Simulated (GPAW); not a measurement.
HfPbO3:

```xyz
5
Lattice="4.1555 0.0000 0.0000 0.0000 4.1555 0.0000 0.0000 0.0000 4.1555" Properties=species:S:1:pos:R:3 pbc="T T T"
Pb    0.0000    0.0000    0.0000
Hf    2.0777    2.0777    2.0777
O     2.0777    2.0777    0.0000
O     2.0777    0.0000    2.0777
O     0.0000    2.0777    2.0777
```

The cell comes from a database or a generator and needn't be the stable form of this composition.

Base run:

```yaml
Program: GPAW 26.7.0
Functional: PBEsol
Potentials_or_basis: PAW data sets generated in the run's folder for this functional
Cutoff: 800 eV
Basis: pw
k_mesh: 7 × 7 × 7
Occupations: fermi-dirac, width 0.05 eV
Spin: no spin polarisation
Hubbard_terms: Hf d U = 1 eV
```

Its results: band gap on the k mesh 2.59 eV, indirect (least direct gap 2.71 eV); pressure -2.9 GPa.

**Question.** The run is repeated on the same cell with these changes: hubbard terms from Hf d U = 1 eV to none. What comes out?

**Answer.** Band gap on the k mesh 2.60 eV, indirect (least direct gap 2.72 eV); pressure -4.0 GPa.

Caveats: spin-orbit coupling is left out, which as a rule narrows the gap of such compounds by several tenths of an eV; the mesh misses the band edges, which the band path finds closer together.

Not every run made on this cell is shown here.

Wall time of the runs with 5 atoms in the input: PBEsol band structure, 3.6 min; PBEsol+U band structure, 3.7 min. They ran on one thread of Arm Neoverse V2. The times give a sense of scale, and aren't a controlled comparison. The hosts were shared with other jobs.
